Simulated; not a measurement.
# TaW: a hydrostatic pressure series

The task here is to estimate one member of a computed series from the others.

Method: DFT PBEsol, scalar-relativistic, plane waves, PAW.

## The structure to begin with

The structure is orthorhombic, space group Cmmm (No. 65). Conventional cell: a = 3.228 Å, b = 4.614 Å, c = 4.521 Å, α = 90.00°, β = 90.00°, γ = 90.00°. Ta (site symmetry mmm) has 4 W at 2.78 Å and 4 Ta at 2.82 Å as nearest neighbours. W (site symmetry mmm) is surrounded by 4 Ta at 2.78 Å and 4 W at 2.82 Å.

Coordinates:

```
Ta W
1.0
     1.61413   -2.30703    0.00000
     1.61413    2.30703    0.00000
     0.00000    0.00000    4.52140
Ta W
1 1
Direct
  0.00000 0.00000 0.00000
  0.50000 0.50000 0.50000
```

The structure comes from the Materials Project (structure only).

The first run:

(A quick probe on a coarse mesh, which set the mesh and smearing, is not shown.)

input.yaml reads:

```yaml
crystal:
  lattice:
    - [1.61412879, -2.3070255, 0.0]
    - [1.61412879, 2.3070255, 0.0]
    - [0.0, 0.0, 4.52139841]
  atoms:
    - { symbol: Ta, position: [0.0, 0.0, 0.0] }
    - { symbol: W, position: [0.5, 0.5, 0.5] }
basis:
  ecutwfc: 420
kpoints:
  mp_grid: { grid: [16, 16, 10] }
hamiltonian:
  xc: pbesol
scf:
  occupations: { method: gaussian, width: 0.1 }
output:
  forces: true
  stress: true
  eigenvalues: true
relax:
  adjacent_minimum: "off"
  f_tol: 0.005
  max_steps: 80
  cell: { stress_tol: 0.05 }
```

Among the steps run: Relaxing cell and atoms; -1 GPa; Relaxing at 1 GPa; 4 GPa; 12 GPa; Relaxing at 25 GPa; 50 GPa; 90 GPa.

One table of the session follows, with a row left open; its other results are not shown here.

| P (GPa) | V (Å³/atom) | a (Å) | b (Å) | c (Å) | ΔH (eV/atom) |
| --- | --- | --- | --- | --- | --- |
| -1 | 16.56 | 2.792 | 2.792 | 4.515 | -0.103 |
| 0 | 16.49 | 2.788 | 2.788 | 4.508 | 0.000 |
| 1 | 16.43 | 2.785 | 2.785 | 4.504 | 0.103 |
| 4 | 16.25 | 2.774 | 2.774 | 4.489 | 0.409 |
| 12 | 15.81 | 2.748 | 2.748 | 4.451 | 1.209 |
| 25 | 15.21 | 2.711 | 2.711 | 4.399 | 2.466 |
| 50 | ? | ? | ? | ? | ? |
| 90 | 13.22 | 2.584 | 2.584 | 4.204 | 8.193 |

**Question.** Estimate the row for P (GPa) = 50.

Worked estimate for «V (Å³/atom)». A straight line through the neighbours (25, 15.21) and (90, 13.22) gives 15.21 + (13.22 − 15.21) × (50 − 25) / (90 − 25) = 14.44; a parabola fitted to 3 rows on both sides gives 14.25.

The run gave: V (Å³/atom): 14.29; a (Å): 2.653; b (Å): 2.653; c (Å): 4.315; ΔH (eV/atom): 4.764. In «V (Å³/atom)» the line misses by +0.15 and the parabola by -0.04.

ΔH is E + PV over the energy at zero pressure; a, b and c are the vectors of the computed cell. 

Caveats from the session: Spin-orbit coupling is left out for Ta, W.

Cost: 9 timed runs behind this (inputs of 2 atoms) took 0.97 to 87 s of wall time each (median 56 s), on 1 to 2 threads of AMD EPYC 7R43 (Zen 3), where recorded. Among them: PBEsol single point, 0.97 s on 2 threads; PBEsol cell relaxation, 49 s on 2 threads. Each time covers all that its run computed. Some hosts were shared, so the times are rough. The program was a development build.
